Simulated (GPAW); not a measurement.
TePtSe in GPAW: the effect of target pressure

TePtSe:

```xyz
3
Lattice="3.9077 0.0000 0.0000 -1.9538 3.3841 0.0000 0.0000 0.0000 5.3424" Properties=species:S:1:pos:R:3 pbc="T T T"
Pt    0.0000    2.2561    5.3023
Te    0.0000    0.0000    1.3496
Se    1.9538    1.1280    4.0330
```

The cell comes from a database or a generator and needn't be the stable form of this composition.

Alike in all runs:

```yaml
Program: GPAW 26.7.0
Task: relaxation of cell and atoms
Functional: PBEsol
Potentials_or_basis: PAW data sets generated in the run's folder for this functional
Cutoff: 600 eV
Basis: pw
k_mesh: 6 × 6 × 4
Occupations: fermi-dirac, width 0.05 eV
Spin: no spin polarisation
```

Each run relaxes the cell or the atoms first.

```tsv
target pressure	target pressure	relaxed volume (Å³/atom)
0 GPa	-	21.80
2 GPa	2 GPa	21.22
5 GPa	5 GPa	?
10 GPa	10 GPa	19.69
20 GPa	20 GPa	18.41
30 GPa	30 GPa	17.49
```

Q: What does the run with target pressure 5 GPa give?

A: Relaxed volume 20.55 Å³/atom.

Worked out: In Murnaghan's law V^(-B') rises as a straight line in P. The other rows fit best with B' = 4.8, V0 = 21.77 Å³/atom and B0 = 77 GPa, which gives 20.58 Å³/atom at 5 GPa, against the run's 20.55.

Caveats: the real-space grid changes only in steps as the cell moves; the volume moved by over 15 % at a fixed basis, so the end points are rough (some runs).

Time and hardware: 6 timed runs behind this (PBEsol cell relaxation; inputs of 3 atoms) took 6 to 7.1 min of wall time each (median 6.4 min), on one thread of Arm Neoverse V1. The hosts were shared, so the times are rough.
